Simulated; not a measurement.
## CaC2: enthalpy against pressure

CaC2, Immm, a = 3.787 Å, b = 4.887 Å, c = 5.356 Å. The structure is a Materials Project entry; whether it is the stable form wasn't checked. The program: PBE, PAW, 420 eV, Γ-centred 10×10×10 mesh on 3 atoms, Gaussian smearing 0.02 eV; no spin polarisation. Cell and atoms are relaxed at each pressure, and no other structure is tried, so the rows at high pressure may lie past a change of phase. y is the enthalpy over the state at zero pressure; there V0 = 16.521 Å³/atom. The pressures are the targets, met within 0.03 GPa.

| P (GPa) | y (eV/atom) |
| --- | --- |
| -2.0 | -0.2101 |
| 0.0 | 0.0000 |
| 2.0 | 0.2028 |
| 5.0 | 0.4957 |
| 10.0 | 0.9598 |
| 20.0 | ? |
| 40.0 | 3.3668 |

Problem. Fit y = c1 P + c2 P² + c3 P³ to the other rows, say what c1 and c2 mean, and predict the missing value.

Solution. Least squares on the rows shown. y = 0.10304 P − 0.00078797 P² + 7.9052×10⁻⁶ P³. Since dH/dP = V, c1 is V0: 0.10304 eV/GPa × 160.2 = 16.507 Å³ against 16.521; c2 = −V0/(2B0) gives B0 = 65 GPa, where a Birch–Murnaghan fit to the volumes of the same runs (not shown) gives 57 GPa: a cubic over this range folds the higher terms into c2. Above P = −c2/(3 c3) = 33 GPa the cubic's slope, the volume, would rise with pressure, so the form fails there. At P = 20.0 the fit asked for gives 1.8089 eV/atom. The run gave 1.8211 eV/atom, so the fit is 0.0122 eV/atom too low, 0.34 % of the span of the series, against an rms of 0.0005 eV/atom on the fitted rows. With a term in P⁴ added, a fit to the same known rows predicts 1.8294 eV/atom, a smaller miss on the other side.

Timing: 14 of the runs behind this (inputs of 3 atoms) took 6.7 to 35 s of wall time each (median 15 s), on one thread (processor not recorded). Of these: PBE cell relaxation, 25 s. The program was a development build.
